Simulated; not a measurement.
**LuH2: convergence with ecutrho ratio**

LuH2:

```
CELL_PARAMETERS angstrom
0.00000 2.51650 2.51650
2.51650 0.00000 2.51650
2.51650 2.51650 0.00000
ATOMIC_POSITIONS crystal
Lu 0.99041 0.99416 0.01584
H 0.75380 0.73408 0.77011
H 0.23361 0.26464 0.24850
```

The cell isn't the ideal one: atoms moved at random, drawn with an rms of 0.05 Å.

```yaml
Program: an electronic-structure code
Task: convergence study
Functional: PBE
Potentials_or_basis: JTH PAW
Cutoff: 1290 eV
Density_cutoff: 5160 eV
k_mesh: 7 × 7 × 7
Occupations: gaussian, width 0.1 eV
Spin: no spin polarisation
```

These are the settings of the first run; the series varies ecutrho ratio, with any setting tied to it.

Hardware: 2 threads of Arm Neoverse V1 (shared host).

```csv
ecutrho ratio,"energy less the tightest run, at zero smearing (meV/atom)",SCF cycles,CPU time (s),peak memory (GiB)
4,0.00,7,51,0.69
5,0.00,7,50,0.71
6,0.00,7,52,0.73
8,0.00,7,52,0.78
10,0.00,7,50,0.88
12,0.00,7,51,0.93
```

Against the tightest run, the energy stays within 1 meV/atom from 4 on. The tightest run that finished is the yardstick and may itself not be fully converged.

The run has no spin-orbit coupling, so splittings on Lu are missing.
